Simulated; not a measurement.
Input and command of a plane-wave DFT calculation:

```yaml
crystal:
  lattice:
    - [3.1226487543, 0.0107115353, 0.0269413868]
    - [0.0107115353, 3.1158892291, -0.0084334696]
    - [0.037961899, -0.0118832236, 4.444577617]
  atoms:
    - { symbol: Al, position: [0.4908167675, 0.4814381824, 0.5032899682] }
    - { symbol: Ga, position: [-0.0083889866, -0.017201777, 0.0014526647] }
    - { symbol: "N", position: [0.5049549232, 0.0099812616, 0.75245593] }
    - { symbol: "N", position: [0.0126172959, 0.525782333, 0.242801437] }
basis:
  ecutwfc: 500
kpoints:
  mp_grid: { grid: [8, 8, 6] }
hamiltonian:
  xc: r2scan
scf:
  occupations: { method: gaussian, width: 0.05 }
output:
  forces: true
  stress: true
  eigenvalues: true
```

```bash
dft run input.yaml --threads 2 --pin off --max-ram 5120MiB --backend cpu --events-out ev --progress --plain --runs-dir out
```

Processor: Intel(R) Xeon(R) Platinum 8259CL CPU @ 2.50GHz (Skylake/Cascade Lake), 2 threads, on a host shared with other jobs.

Q: Estimate time, memory and problem size.

A: About 15 s on 2 threads of Intel(R) Xeon(R) Platinum 8259CL CPU @ 2.50GHz (Skylake/Cascade Lake), on a shared host, peak memory 0.64 GiB. It solves 17 bands at 196 k points (the mesh reduced by symmetry) with about 1083 plane waves, in 8 SCF iterations.
